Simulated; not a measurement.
## Two states of NiF2

```xyz
12
Lattice="4.7177 4.7177 0.0000 4.7177 -4.7177 0.0000 0.0000 0.0000 3.1287" Properties=species:S:1:pos:R:3 pbc="T T T"
Ni    0.0000    0.0000    0.0000
Ni    4.7177    0.0000    0.0000
Ni    2.3589   -2.3589    1.5644
Ni    2.3589    2.3589    1.5644
F     1.4321    1.4321    0.0000
F     6.1498    1.4321    0.0000
F     0.9267   -0.9267    1.5644
F     5.6445   -0.9267    1.5644
F     3.2856   -1.4321    0.0000
F     3.2856    3.2856    0.0000
F     3.7910   -3.7910    1.5644
F     3.7910    0.9267    1.5644
```

Method: r2SCAN; PAW, plane waves to 500 eV, 4×4×7 Γ-centred mesh, gaussian occupations (width 0.2491 eV), atoms fixed.

State A: Ni1 up, Ni2 down, Ni3 up, Ni4 down (collinear spin). State B: Ni1 down, Ni2 down, Ni3 up, Ni4 up (collinear spin).

Compare the two self-consistent states.

State B is lower by 4.4 meV an atom at zero smearing.

```tsv
state	free energy (meV/atom)	largest moment in a small sphere (μB)	net moment (μB/cell)	gap on mesh (eV)	pressure (GPa)	largest force (eV/Å)
A	4.4	1.73	0.00	2.75	-5.9	0.09
B	0.0	1.72	0.00	3.00	-6.0	0.06
```

Origin: a database entry at a rescaled volume. Caveats: wide smearing; gaps of Fe, Co and Ni magnets come out low on these datasets; an odd or shifted mesh can miss the band edges, so this level's true gap may be smaller.

Run times: of two timed runs behind this (inputs of 12 atoms), the shorter took 68 s of wall time and the longer 2.8 min, on 2 threads (processor not recorded). The program was a development build.
